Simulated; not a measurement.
Run on NbW (Cmmm) — total moment held at 3.2 μB

Method: DFT, PBE, all-electron PAW with datasets made for the crystal, scalar-relativistic.

Command: `dft run input.yaml --threads 1 --pin off --max-ram 3072MiB --backend cpu --events-out ev --progress --plain --runs-dir out`

```yaml
crystal:
  lattice:
    - [1.61742925, -2.2736268592, 0.0]
    - [1.61742925, 2.2736268592, 0.0]
    - [0.0, 0.0, 4.5984946638]
  atoms:
    - { symbol: Nb, position: [0.0, 0.0, 0.0], spin: 1.6 }
    - { symbol: W, position: [0.5, 0.5, 0.5], spin: 1.6 }
magnetization:
  spin_polarized: true
  initial_magnetization: 3.2
  spin_locking: { lock_magnetization: hard }
kpoints:
  mp_grid: { grid: [12, 12, 7] }
scf:
  occupations: { method: fermi_dirac, width: 0.1 }
  lower_state_search: "off"
hamiltonian:
  xc: pbe
  pseudopotentials: { kind: all_electron, datasets: crystal }
output:
  forces: true
  stress: true
  eigenvalues: false
```

Output:

```
settings of this run that can trade accuracy for cost: output.eigenvalues: false. Do not mix this run's numbers with those of runs without the same settings; the input reference describes each key
hamiltonian.pseudopotentials.datasets: crystal makes datasets for this crystal and solves the spheres of its atoms anew in each pass: cutoff 440.0 eV, the density's 1760.0 eV; for an error of 0.50 meV an atom under PBE, 1.0 meV for the cell; an energy difference from a run of another recipe may be off by several times the error for the cell, under r2SCAN by more, where some 0.1 meV an atom stays a …
band count auto-derived: 28 (N_el = 41.0; filled up to band 23; 27 by the electrons, moments and atoms)
Engine: dft
Pseudopotentials: kind: all_electron
Pseudopotential: Nb, paw, valence charge 13, recommended cutoff 440 eV (normal), crystal/all_electron/pbe/scalar/gaussian/Nb, Koelling and Harmon's equation, gaussian nucleus
Pseudopotential: W, paw, valence charge 28, recommended cutoff 440 eV (normal), crystal/all_electron/pbe/scalar/gaussian/W, Koelling and Harmon's equation, gaussian nucleus
Functional definition: PBE
  parameter kappa = 0.804
  parameter beta = 0.06672455060314922
  exchange = pbe_x(kappa = kappa, mu = beta*pi^2/3)
  correlation = pbe_c(beta = beta)
Crystal: 2 atoms, lattice volume = 33.821 Å³
Basis set: ecut = 440 eV, 729 PW (Γ), exchange–correlation on 40×40×64 points (8 copies of the dense FFT grid, shifted against one another)
Bands: 28, of which v1, the nominal top of the filled ones, is band 21 counted from 1 (20 counted from 0)
Symmetry: 8 space group operations
Space group: Cmmm (ITA 65), of the structure as read, at distance tolerance 3.2e-5 Å
Magnetic group: BNS 65.481 (UNI 579), of the structure as read, at distance tolerance 3.2e-5 Å
k-points: 172 of 1008
Non-local potential: Nb, projectors of the file, l = 0: 2, l = 1: 2, l = 2: 2
Non-local potential: W, projectors of the file, l = 0: 2, l = 1: 2, l = 2: 2, l = 3: 2
PAW form: soft (Blöchl's): semilocal exchange-correlation on the pseudo side does not see the compensation charge
PAW one-centre angular grid: Nb, 590 points (default); XC on its mesh's 1889 points in the sphere
PAW one-centre angular grid: W, 590 points (default); XC on its mesh's 1823 points in the sphere
Initial density: superposition of atomic densities (chi_scale 0.1, normalization cell, long waves kept (reshape's long-wave potential 0.00 eV rms))
Starting moments: Σ|m| = 3.2 μB on 2 of 2 sites
Initial wavefunctions: pseudopotential atomic-orbital guess
Functional: x = pbe(κ = 0.804, μ = 0.2195149727645171), c = pbe(β = 0.06672455060314922)
iter 1 solved again at ethr=1.00e-1 eV; its pass at ethr=1.00e-1 eV (dr2=4.56e1 eV) is discarded
SCF iter   1: F=—  HF=-543151.103648 eV  |F-HF|=—  |Δ(HF+E_count)|=         —  Δρ=1.49e-1 (↑1.49e-1 ↓8.64e-2)  dr2=4.57e1  dr2_m=1.24e0  M=3.200 μB ∫|m|=3.200 μB  β_m=0.30  ethr=1.00e-1  ⟨swp⟩=2.0  Hψ=43976  notcnv=0
[...]
SCF iter  11: F=—  HF=-543145.536333 eV  |F-HF|=—  |Δ(HF+E_count)|=   2.17e-7  Δρ=1.82e-5 (↑8.94e-6 ↓1.82e-5)  dr2=5.29e-7  dr2_m=1.52e-8  M=3.200 μB ∫|m|=3.200 μB  β_m=0.99  ethr=5.38e-9  ⟨swp⟩=2.9  Hψ=17927  notcnv=0
SCF iter  12: F=—  HF=-543145.536333 eV  |F-HF|=—  |Δ(HF+E_count)|=   2.79e-9  Δρ=3.82e-6 (↑3.69e-6 ↓3.82e-6)  dr2=5.29e-9  dr2_m=2.92e-9  M=3.200 μB ∫|m|=3.200 μB  β_m=0.99  ethr=1.29e-9  ⟨swp⟩=2.2  Hψ=17168  notcnv=0
SCF iter  13: F=-543145.536333 eV  HF=-543145.536333 eV  |F-HF|=3.84e-9  |Δ(HF+E_count)|=   2.68e-9  Δρ=1.64e-6 (↑4.45e-7 ↓1.64e-6)  dr2=4.39e-9  dr2_m=1.40e-10  M=3.200 μB ∫|m|=3.200 μB  ethr=1.29e-11  ⟨swp⟩=3.0  Hψ=20712  notcnv=0
SCF 1 converged in 13 iterations: F = -543145.536333 eV  dr2 = 4.39e-9
  Residual-converged pass: ⟨swp⟩=2.0  Hψ=10300  notcnv=0  max |occ|·‖R‖ = 5.3e-6 eV (tolerance 5.3e-6 eV)  dr2=4.39e-9  dr2_m=1.41e-10  dr2_onsite=7.52e-9  max |Δocc| = 9.6e-10
  greatest PAW one-centre occupation: 1.007 electrons in one spin orbital (limit 2), on the W atom at site 1 (counted from 0), in its partial waves of l = 3
SCF converged after 13 iterations
Stability checked in part: among states of this total moment the steps that led to this state did not find it unstable. No probe was made; neither looks for a lower state of another moment (fixed_total_moment; see scf.lower_state_search)
Magnetization: 3.2000 μB (22.1000 up, 18.9000 down)
Absolute magnetization: 3.2000 μB (∫|ρ↑−ρ↓|)
Spin contamination: -0.0541 ħ² per cell (⟨S²⟩ above its minimum at these occupations)
Per-site moments (μB) at R_I (Å): [(1.120552345499074, 1.150975272580307), (1.0926717762521383, 1.150975272580307)]
Free energy (F): -543145.536333 eV
Harris-Foulkes:  -543145.536333 eV  (|F-HF|=3.84e-9)
Internal energy: -543145.457359 eV  (E = F + TS)
E sigma→0 (E₀):  -543145.496846 eV
Entropy (-TS):   -0.078974 eV (-39.487 meV/atom)
Past the cutoff: the bands carry plane waves up to 1.75 times it, of which those up to 1.5 times it add -0.000384 eV an atom, each by itself; the spheres take 0.000344 eV an atom off the energy for waves past 1.75 times it
By the cutoff:   a pressure is off by up to 0.008 GPa (1.2 times the spheres' own share and the shells' term, over an atom's volume, and 0.004 GPa: a bound that held against runs at twice the plane waves)
Past the cutoffs: a stress includes 0.0014 GPa for waves and charges beyond them, in addition to the slope of what the spheres take
In the spheres:  the bands' charges fall short by 9.4e-7 e at most (sound up to 1e-3)
Fermi energy:    24.682595 (↑ 26.018035, ↓ 23.347155) eV
--- Per-component energies (eV) ---
  E_band       = -80.568476
  E_kinetic    = 484.144980
  E_local      = -5136.226771  (includes V_loc(G=0)·N_el)
  E_nonlocal   = -3259.730360
  E_hartree    = 2710.317164
  E_xc         = -166.974289
  E_vxc        = -217.750745  (∫ρ·V_xc dr)
  E_paw        = -553172.969921  (= ΣΔE_a)
  E_vpaw       = -19942.863173  (= ΣTr[D̂ρ^β])
  E_ewald      = -7175.244625
  E_smearing   = -0.078974  (= −TS)
  E_closure    = 22571.226462  (closes the sum)
  Σ components = -543145.536333   (vs F -543145.536333, Δ=0.00e0)
  The terms above E_closure are by the made datasets' own strengths, without shells solved beside the bands.
--- Forces (eV/Å), atoms counted from 1 ---
  atom   1  Nb    -0.00000000     0.00000000     0.00000000
  atom   2  W      0.00000000     0.00000000     0.00000000
  max |Σ_I F_I| component: 1.97e-31 eV/Å
--- Stress (GPa, compression-positive) ---
       16.533490       0.000000       0.000000
        0.000000      16.720856       0.000000
        0.000000       0.000000      15.401400
  P = ⅓ Tr σ = 16.2186 GPa (162.186 kbar)
settings of this run that can trade accuracy for cost: output.eigenvalues: false. Do not mix this run's numbers with those of runs without the same settings; the input reference describes each key
```

Site moments (μB): Nb1 1.12, W2 1.09. Cell moment 3.20 μB.

The magnetic group in the log treats spin as a scalar label, without spin–orbit coupling.

The runs typed with the search for lower states off end where their start leads. Spin–orbit coupling is left out although heavy atoms are present. These are results for the start and cell typed. The real compound can order otherwise, in a larger cell, or not at all, since semilocal functionals at zero temperature often overstate magnetism.

It took 81 s on 1 thread of Arm Neoverse V1, on a shared host, peak memory 1.4 GiB.
